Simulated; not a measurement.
**LiBi: vibrational free energy, entropy and heat capacity**

The calculation used DFT PBEsol, scalar-relativistic, plane waves, PAW. Settings: 420 eV plane-wave cutoff, Γ-centred 12×12×12 mesh, Fermi-Dirac smearing of 0.15 eV. No spin polarisation. Phonons by linear response, acoustic sum rule imposed.

Equilibrium structure at this level:
```yaml
crystal:
  lattice:
    - [3.32173, 0.00000, 0.00000]
    - [0.00000, 3.32173, 0.00000]
    - [0.00000, 0.00000, 4.19500]
  atoms:
    - { symbol: Li, position: [0.50000, 0.50000, 0.50000] }
    - { symbol: Bi, position: [0.00000, 0.00000, 0.00000] }
```

In a metal, frequencies and elastic constants depend on the k mesh and the smearing, soft modes and shear constants most. Some empty bands missed the eigensolver's threshold. Spin–orbit coupling is left out, which matters for heavy elements.

Force constants from linear response on a 4×4×4 q mesh, interpolated to a fine mesh.

Q: How much zero-point energy does an atom carry?

A: 25.9 meV.

Q: How large are the vibrational entropy and heat capacity at 300 K?

A: S = 5.02 k_B and C_V = 2.85 k_B per atom, 95 % of the Dulong–Petit value.

Q: Tabulate them against temperature.

A:
```tsv
T (K)	F_vib (meV/atom)	S (k_B/atom)	C_V (k_B/atom)
100	17.2	2.20	2.11
200	-9.6	3.89	2.69
300	-48.3	5.02	2.85
400	-95.3	5.85	2.92
500	-148.6	6.50	2.95
600	-207.0	7.04	2.96
700	-269.7	7.50	2.97
800	-336.1	7.90	2.98
900	-405.7	8.25	2.98
1000	-478.1	8.56	2.99
```

Whether LiBi exists in this form wasn't checked.

The PBEsol phonon run behind this took 25 min on 2 threads (processor not recorded). The program was a development build.
